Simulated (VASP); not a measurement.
# TiH (P6_3mc) in VASP: further runs

The runs below take TiH through single point, with PBEsol.

All numbers are computed with VASP 6.6.1; they aren't measurements. Logs are shortened: lines on timing, memory, paths and dates and some standing lists are left out, and cuts for length are marked.

### Step 1. The cell of the first run

Symmetry: P6_3mc, No. 186, hexagonal system. Conventional cell: a = 2.727 Å, b = 2.727 Å, c = 5.462 Å, α = 90.00°, β = 90.00°, γ = 120.00°. Ti (site symmetry 3m) has 6 H at 1.95 to 2.23 Å as nearest neighbours. H (site symmetry 3m) has 6 Ti at 1.95 to 2.23 Å as nearest neighbours.

The cell comes from a database or a generator and needn't be the stable form of this composition.

### Step 2. Single point, PBEsol (strained and moved within a subgroup)

INCAR

```
PREC     = Accurate       # precision mode
ENCUT    = 520            # plane-wave cutoff, eV
EDIFF    = 1E-6           # SCF threshold, eV
ISMEAR   = 0              # smearing method
SIGMA    = 0.1            # smearing width, eV
LREAL    = False          # projectors in reciprocal space
LASPH    = True           # aspherical terms in the spheres
NELM     = 100            # most SCF steps
ALGO     = Fast           # electronic algorithm
ISIF     = 2              # what is computed and relaxed
LWAVE    = False          # write WAVECAR
LCHARG   = False          # write CHGCAR
GGA      = PS             # functional
NBANDS   = 21             # bands
```

KPOINTS

```
Automatic mesh
0
Gamma
  18 18 8
```

POSCAR

```
TiH
1.0
    2.7273142110      0.0000000000      0.0000000000
   -1.3636571055      2.3619233908      0.0000000000
    0.0000000000      0.0000000000      5.4621412473
Ti H
2 2
Direct
    0.0000000000      0.0000000000     -0.0189995087
    0.0000000000      0.0000000000      0.4810004913
    0.6666666700      0.3333333300      0.7689995087
    0.3333333300      0.6666666700      0.2689995087
```

Potentials or basis: VASP PAW PBE potentials, release 64 (Ti_sv, H).

Command:

```console
$ cat potpaw_PBE.64/Ti_sv/POTCAR potpaw_PBE.64/H/POTCAR > POTCAR
$ mpirun -np 1 vasp_std > vasp.out
```

OUTCAR:

```text
PREC = Accurate
   ENCUT = 520
   EDIFF = 1E-6
   ISMEAR = 0
   LREAL = False
   LASPH = True
   NELM = 100
   ISIF = 2
   GGA = PS

 ion  position               nearest neighbor table
   1  0.000  0.000  0.981-   2 2.73   2 2.73
   2  0.000  0.000  0.481-   1 2.73   1 2.73
   3  0.667  0.333  0.769-
   4  0.333  0.667  0.269-

  LATTYP: Found a hexagonal cell.
 ALAT       =     2.7273142110
 C/A-ratio  =     2.0027546607

  Lattice vectors:

 A1 = (   2.7273142110,   0.0000000000,   0.0000000000)
 A2 = (  -1.3636571055,   2.3619233908,   0.0000000000)
 A3 = (   0.0000000000,   0.0000000000,   5.4621412473)

Analysis of symmetry for initial positions (statically):
=====================================================================
 Subroutine PRICEL returns:
 Original cell was already a primitive cell.

 Routine SETGRP: Setting up the symmetry group for a
 hexagonal supercell.

 Subroutine GETGRP returns: Found 12 space group operations
 (whereof  6 operations were pure point group operations)
 out of a pool of 24 trial point group operations.

The static configuration has the point symmetry C_3v.
 The point group associated with its full space group is C_6v.

Analysis of symmetry for dynamics (positions and initial velocities):
=====================================================================
 Subroutine PRICEL returns:
 Original cell was already a primitive cell.

 Routine SETGRP: Setting up the symmetry group for a
 hexagonal supercell.

 Subroutine GETGRP returns: Found 12 space group operations
 (whereof  6 operations were pure point group operations)
 out of a pool of 24 trial point group operations.

The dynamic configuration has the point symmetry C_3v.
 The point group associated with its full space group is C_6v.

 Subroutine INISYM returns: Found 12 space group operations
 (whereof  6 operations are pure point group operations),
 and found     1 'primitive' translations

----------------------------------------------------------------------------------------

                                     Primitive cell

  volume of cell :      35.1855

  direct lattice vectors                    reciprocal lattice vectors
     2.727314211  0.000000000  0.000000000     0.366661089  0.211691879  0.000000000
    -1.363657105  2.361923391  0.000000000     0.000000000  0.423383757  0.000000000
     0.000000000  0.000000000  5.462141247     0.000000000  0.000000000  0.183078385

  length of vectors
     2.727314211  2.727314211  5.462141247     0.423383757  0.423383757  0.183078385

  position of ions in fractional coordinates (direct lattice)
     0.000000000  0.000000000  0.981000491
     0.000000000  0.000000000  0.481000491
     0.666666670  0.333333330  0.768999509
     0.333333330  0.666666670  0.268999509

  ion indices of the primitive-cell ions
   primitive index   ion index
                 1           1
                 2           2
                 3           3
                 4           4

----------------------------------------------------------------------------------------

 KPOINTS: Automatic mesh

Automatic generation of k-mesh.
 Grid dimensions read from file:
 generate k-points for:   18   18    8

 Generating k-lattice:

  Cartesian coordinates                     Fractional coordinates (reciprocal lattice)
     0.020370061  0.011760660  0.000000000     0.055555556  0.000000000  0.000000000
     0.000000000  0.023521320  0.000000000     0.000000000  0.055555556  0.000000000
     0.000000000  0.000000000  0.022884798     0.000000000  0.000000000  0.125000000

  Length of vectors
     0.023521320  0.023521320  0.022884798

  Shift w.r.t. Gamma in fractional coordinates (k-lattice)
     0.000000000  0.000000000  0.000000000

 Subroutine IBZKPT returns following result:
 ===========================================

 Found    185 irreducible k-points:

 Following reciprocal coordinates:
            Coordinates               Weight
  0.000000  0.000000  0.000000      1.000000
  0.055556  0.000000  0.000000      6.000000
  0.111111  0.000000  0.000000      6.000000
  0.166667  0.000000  0.000000      6.000000
  0.222222  0.000000  0.000000      6.000000
  0.277778  0.000000  0.000000      6.000000
[... 16 lines left out ...]
  0.333333  0.111111  0.000000     12.000000
  0.388889  0.111111  0.000000     12.000000
 [... further k-points ...]
   k-points           NKPTS =    185   k-points in BZ     NKDIM =    185   number of bands    NBANDS=     21
   number of dos      NEDOS =    301   number of ions     NIONS =      4
   total plane-waves  NPLWV =  16800
   dimension x,y,z NGX =    20 NGY =   20 NGZ =   42
   dimension x,y,z NGXF=    40 NGYF=   40 NGZF=   84
   ions per type =               2   2
   NGX,Y,Z   is equivalent  to a cutoff of  12.19, 12.19, 12.78 a.u.
   NGXF,Y,Z  is equivalent  to a cutoff of  24.38, 24.38, 25.57 a.u.
 SYSTEM =  unknown system
   PREC   = accura    normal or accurate (medium, high low for compatibility)
   ISTART =      0    job   : 0-new  1-cont  2-samecut
   ICHARG =      2    charge: 1-file 2-atom 10-const
   ISPIN  =      1    spin polarized calculation?
   LNONCOLLINEAR =      F non collinear calculations
   LSORBIT =      F    spin-orbit coupling
   LASPH  =      T    aspherical Exc in radial PAW
   ENCUT  =  520.0 eV  38.22 Ry    6.18 a.u.   5.07  5.07 10.16*2*pi/ulx,y,z
   NELM   =    100;   NELMIN=  2; NELMDL= -5     # of ELM steps
   EDIFF  = 0.1E-05   stopping-criterion for ELM
[... 8 lines left out ...]
   TEBEG  =    0.0;   TEEND  =   0.0 temperature during run
   PSTRESS=    0.0 pullay stress
   NELECT =      26.0000    total number of electrons
   NUPDOWN=      -1.0000    fix difference up-down
   EMIN   =  10.00;   EMAX   =-10.00  energy-range for DOS
   EFERMI =   0.00;   METHOD = LEGACY
   ISMEAR =     0;   SIGMA  =   0.10  broadening in eV -4-tet -1-fermi 0-gaus
   EFERMI_NEDOS =   21; number of points for ismear=-14 and -15
   IALGO  =     68    algorithm
   IMIX   =      4    mixing-type and parameters
     AMIX     =   0.40;   BMIX     =  1.00
     AMIX_MAG =   1.60;   BMIX_MAG =  1.00
  volume/ion in A,a.u.               =       8.80        59.36
  Fermi-wavevector in a.u.,A,eV,Ry     =   1.480055  2.796899 29.804433  2.190564
  Thomas-Fermi vector in A             =   2.594137
   LORBIT       =      0    0 simple, 1 ext, 2 COOP (PROOUT), +10 PAW based schemes
   GGA     = PS    functional components
   LHFCALC =     F    Hartree Fock is set to
   AEXX    =    0.0000 exact exchange contribution
   IVDW    =     0    specifies the selected vdW correction
   LEPSILON=     F    determine dielectric tensor
   LRPA    =     F    only Hartree local field effects (RPA)
 non-spin polarized calculation
 RMM-DIIS sequential band-by-band and
 Gauss-broadening in eV      SIGMA  =   0.10
  energy-cutoff  :      520.00
  volume of cell :       35.19
 maximum number of plane-waves:       963
   NGX = 11   NGY = 11   NGZ = 21

 number of electron      25.9999996 magnetization

 Free energy of the ion-electron system (eV)
  ---------------------------------------------------
  ext. energy  EPLUGINS =         0.00000000
  ---------------------------------------------------
  free energy    TOTEN  =       -23.83221980 eV

  energy without entropy =      -23.81673828  energy(sigma->0) =      -23.82447904

 E-fermi :   9.2994     XC(G=0): -12.1658

 val. band max:        9.2973932599   @ k =   0.3333   0.1111   0.3750
 cond. band min:       9.3010370632   @ k =   0.2778   0.2778   0.2500
 fundamental gap:      0.0036438034
 Fermi energy:         9.2993508060

 k-point     1 :       0.0000    0.0000    0.0000
  band No.  band energies     occupation
      1     -47.2279      2.00000
      2     -47.1328      2.00000
      3     -23.9967      2.00000
      4     -23.2618      2.00000
      5     -23.0711      2.00000
      6     -23.0711      2.00000
[... 13 lines left out ...]
     20      12.8501      0.00000
     21      15.2761      0.00000

 k-point     2 :       0.0556    0.0000    0.0000
  band No.  band energies     occupation
      1     -47.2225      2.00000
      2     -47.1276      2.00000
      3     -23.9899      2.00000
      4     -23.2580      2.00000
      5     -23.1028      2.00000
      6     -23.0778      2.00000
[... 13 lines left out ...]
     20      12.8354      0.00000
     21      15.2853      0.00000

 k-point     3 :       0.1111    0.0000    0.0000
  band No.  band energies     occupation
      1     -47.2067      2.00000
      2     -47.1126      2.00000
      3     -23.9705      2.00000
      4     -23.2473      2.00000
      5     -23.1933      2.00000
      6     -23.1279      2.00000
[... 13 lines left out ...]
     20      12.7926      0.00000
     21      15.2999      0.00000

 k-point     4 :       0.1667    0.0000    0.0000
  band No.  band energies     occupation
      1     -47.1824      2.00000
      2     -47.0894      2.00000
      3     -23.9405      2.00000
      4     -23.3314      2.00000
      5     -23.2552      2.00000
      6     -23.2298      2.00000
[... 13 lines left out ...]
     20      12.7280      0.00000
     21      15.3234      0.00000

 k-point     5 :       0.2222    0.0000    0.0000
  band No.  band energies     occupation
      1     -47.1524      2.00000
      2     -47.0609      2.00000
      3     -23.9037      2.00000
      4     -23.4971      2.00000
      5     -23.4092      2.00000
      6     -23.2092      2.00000
[... 13 lines left out ...]
     20      12.6504      0.00000
     21      15.3757      0.00000
[... 382 lines left out ...]
     20      12.5150      0.00000
     21      15.3521      0.00000

 k-point    22 :       0.2778    0.1111    0.0000
  band No.  band energies     occupation
      1     -47.0819      2.00000
      2     -46.9939      2.00000
      3     -23.8279      2.00000
      4     -23.8146      2.00000
      5     -23.7151      2.00000
      6     -23.2977      2.00000
[... 13 lines left out ...]
     20      13.1013      0.00000
     21      15.3426      0.00000

 k-point    23 :       0.3333    0.1111    0.0000
  band No.  band energies     occupation
      1     -47.0585      2.00000
      2     -46.9716      2.00000
      3     -23.9365      2.00000
      4     -23.8202      2.00000
      5     -23.7870      2.00000
      6     -23.3358      2.00000
[... 13 lines left out ...]
     20      13.5677      0.00000
     21      15.3073      0.00000

 k-point    24 :       0.3889    0.1111    0.0000
  band No.  band energies     occupation
      1     -47.0432      2.00000
      2     -46.9570      2.00000
      3     -24.0082      2.00000
      4     -23.8868      2.00000
      5     -23.7689      2.00000
      6     -23.3605      2.00000
[... 13 lines left out ...]
     20      13.7449      0.00000
     21      15.2424      0.00000

 [... further k-points ...]
[... 5 lines left out ...]
  --------------------------------------------------------------------------------------
  -------------------------------------------------------------------------------------
  Total        3.3569030      3.3569030     -2.1927698      0.0000000     -0.0000000      0.0000000
  in kB      152.8570451    152.8570451    -99.8480788      0.0000000     -0.0000000      0.0000000
  external PRESSURE =      68.6220038 kB  Pullay stress =       0.0000000 kB

 VOLUME and BASIS-vectors are now :
 -----------------------------------------------------------------------------
  energy-cutoff  :      520.00
  volume of cell :       35.19
      direct lattice vectors                 reciprocal lattice vectors
     2.727314211  0.000000000  0.000000000     0.366661089  0.211691879  0.000000000
    -1.363657105  2.361923391  0.000000000     0.000000000  0.423383757  0.000000000
     0.000000000  0.000000000  5.462141247     0.000000000  0.000000000  0.183078385

 POSITION                                       TOTAL-FORCE (eV/Angst)
 -----------------------------------------------------------------------------------
      0.00000      0.00000      5.35836         0.000000     -0.000000      0.624164
      0.00000      0.00000      2.62729         0.000000      0.000000      0.624164
      1.36366      0.78731      4.20038        -0.000000     -0.000000     -0.624164
     -0.00000      1.57462      1.46931         0.000000      0.000000     -0.624164
 -----------------------------------------------------------------------------------
    total drift:                               -0.000000     -0.000000      0.000471

  FREE ENERGIE OF THE ION-ELECTRON SYSTEM (eV)
  ---------------------------------------------------
  free  energy   TOTEN  =       -23.8322198002 eV

  energy  without entropy=      -23.8167382839  energy(sigma->0) =      -23.82447904
```

Run time: 2.8 min. Hardware: 1 thread of Intel Xeon 6975P-C (Granite Rapids), shared host; peak memory 0.23 GiB.

What came out:

* Free energy: -23.8322 eV
* Pressure: 6.9 GPa
* Largest force: 0.624 eV/Å
* Band gap on the k mesh: none (metal or under the smearing width)

Forces in eV/Å, atoms in the order of the input:
```
Ti   0.000  0.000  0.624
Ti   0.000  0.000  0.624
H    0.000  0.000 -0.624
H    0.000  0.000 -0.624
```

Levels at points of the mesh, in eV from the Fermi level:
```csv
k point,band 10,band 11,band 12,band 13,band 14,band 15,band 16,band 17
"(0.00, 0.00, 0.00)",-6.43,-3.23,-1.89,0.56,0.56,1.06,1.06,2.07
"(0.50, 0.00, 0.00)",-4.92,-3.40,-1.86,-1.05,1.00,1.05,2.94,3.07
"(0.00, 0.00, 0.50)",-8.52,-1.82,-1.82,0.80,0.80,0.80,0.80,2.75
"(0.50, 0.00, 0.50)",-6.16,-2.53,-2.53,0.39,0.39,1.90,1.90,2.53
```

Caveat: the PAW data sets were made with another functional, which shifts forces and pressure a little.

(Part 1 of 2 ends here.)
